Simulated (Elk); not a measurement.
TiAl: changing the volume of the cell

The structure is tetragonal, space group P4/mmm (No. 123). Conventional cell: a = 2.837 Å, b = 2.837 Å, c = 4.059 Å, α = 90.00°, β = 90.00°, γ = 90.00°. Ti (site symmetry 4/mmm) is surrounded by 4 Ti at 2.84 Å and 8 Al at 2.85 Å. Al (site symmetry 4/mmm) has 4 Al at 2.84 Å and 8 Ti at 2.85 Å as nearest neighbours.

Kept alike: task band structure; functional PBEsol; k mesh 9 × 9 × 7; occupations fermi-dirac, width 0.05 eV; no spin polarisation. Program: Elk, all-electron APW+lo. The mesh is that of the run's cell of 2 atoms. No spin-orbit coupling.

| volume of cell, f (times the cell shown) | free energy over the lowest row (meV/atom) |
| --- | --- |
| 0.85 | 104.76 |
| 0.9 | 29.90 |
| 0.95 | 0.00 |
| 1 | 4.99 |
| 1.05 | 36.98 |
| 1.1 | 89.89 |

The cell shown is the unstrained one; x, y and z are its Cartesian axes; atoms keep their fractions. For a metal such a mesh leaves the last digits unconverged.

Problem. What does the volume of the cell change here?

Solution. The free energy is lowest at 0.95, and 104.76 meV an atom higher at 0.85.

The minimum lies between 0.95 and 1, probably nearer the former, so PBEsol favours a somewhat denser crystal than the cell shown. That cell is close to the measured size of γ-TiAl, which suggests a slight overbinding, as is common for this functional in 3d metals and their compounds.

The well is anharmonic: its curvature falls steadily from the compressed to the expanded side. Squeezing the cell raises the electrons' kinetic energy and the Pauli repulsion between the ion cores and the valence density, both of which climb steeply at short distance. Expansion instead gives up Ti d–Al p hybridisation and metallic cohesion, which fade more gradually. The same asymmetry underlies the usual softening of the bulk modulus on expansion and contributes to positive thermal expansion.

Because every volume keeps the same c/a ratio, the curve describes uniform scaling only; letting the tetragonal distortion adjust could lower the energies away from the minimum and make the crystal appear slightly softer.

Time and hardware: 6 timed runs behind this (PBEsol band structure; inputs of 2 atoms) took 24 to 29 s of wall time each (median 26 s), on 2 threads of Arm Neoverse V1. Launch command: `OMP_NUM_THREADS=2 elk`. The hosts were shared with other jobs.
